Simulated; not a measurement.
MnPd (P4/mmm) at 2 levels of theory

One geometry, relaxed with PBE; plane waves with PAW potentials, scalar-relativistic. Collinear spin, ending at 4.4 μB a primitive cell. Gaps are the least over mesh and band path; pressure is positive in compression.

```yaml
crystal:
  lattice:
    - [2.99707, 0.00000, 0.00000]
    - [0.00000, 2.99707, 0.00000]
    - [0.00000, 0.00000, 3.38192]
  atoms:
    - { symbol: Mn, position: [0.00000, 0.00000, 0.00000] }
    - { symbol: Pd, position: [0.50000, 0.50000, 0.50000] }
```

| level | cutoff (eV) | k mesh | gap (eV) | pressure (GPa) | largest moment (μB) |
| --- | --- | --- | --- | --- | --- |
| PBE | 420 | 20×20×16 | 0 | 0.0 | 3.96 |

Q: What comes out on the same cell with r2SCAN?

A:
| level | cutoff (eV) | k mesh | gap (eV) | pressure (GPa) | largest moment (μB) |
| --- | --- | --- | --- | --- | --- |
| r2SCAN | 500 | 20×20×16 | 0 | -1.5 | 4.17 |

The state reached may not be the lowest one.

It was relaxed from a cell as deposited in COD.

Time and hardware: 3 of the runs behind this (inputs of 2 atoms) took 77 s to 3.9 min of wall time each, on one thread of Arm Neoverse V2. For example: r2SCAN single point, 3.7 min; PBE cell relaxation, 3.9 min. This isn't a like-for-like benchmark. The hosts were shared with other jobs. The program was a development build.
